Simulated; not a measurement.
## How the vibrations of NbRu change with volume

Method: DFT PBEsol, scalar-relativistic, plane waves, PAW. Settings: 420 eV plane-wave cutoff, Γ-centred 14×14×12 mesh, Fermi-Dirac smearing of 0.15 eV. No spin polarisation. Phonons by linear response, acoustic sum rule imposed.

Equilibrium structure at this level:
```cif
data_structure
_symmetry_space_group_name_H-M 'P4/mmm'
_symmetry_Int_Tables_number 123
_cell_length_a 3.0293
_cell_length_b 3.0293
_cell_length_c 3.3777
_cell_angle_alpha 90.000
_cell_angle_beta 90.000
_cell_angle_gamma 90.000
_cell_volume 31.00
loop_
_atom_site_label
_atom_site_type_symbol
_atom_site_symmetry_multiplicity
_atom_site_Wyckoff_symbol
_atom_site_fract_x
_atom_site_fract_y
_atom_site_fract_z
_atom_site_occupancy
Nb1 Nb 1 a 0.00000 0.00000 0.00000 1
Ru1 Ru 1 d 0.50000 0.50000 0.50000 1
```

In a metal, frequencies depend on the k mesh and the smearing, soft modes most.

Cells at 0.98 and 1.02 times the equilibrium volume were relaxed in shape and atoms as far as symmetry leaves them free; γ = −d ln ν / d ln V, modes matched by rank.

**Question.** Give the optical frequencies at Γ (cm⁻¹) at the three volumes and the mode Grüneisen parameters.

**Answer.**
| 0.98 V | V | 1.02 V | γ | degeneracy |
| --- | --- | --- | --- | --- |
| 157 | 145 | 133 | 4.05 | 1 |
| 167 | 157 | 147 | 3.26 | 2 |

**Question.** What pressures hold the two strained cells, and what bulk modulus follows?

**Answer.** 5.34 GPa at 0.98 V and -4.80 GPa at 1.02 V, so B = −dP/d ln V ≈ 254 GPa.

Wall times, where recorded: PBEsol fixed-volume relaxation (2 runs, 2 atoms), 21 to 22 s each; PBEsol cell relaxation (2 atoms), 42 s; PBEsol phonon run (3 runs), 88 to 90 s each. They ran on one thread of Arm Neoverse V2. Launch command: `dft run input.yaml --threads 1 --pin off --max-ram 3072MiB --backend cpu --events-out ev --progress --plain --runs-dir out`. This isn't a like-for-like benchmark. The hosts were shared, so the times are rough. The program was a development build.
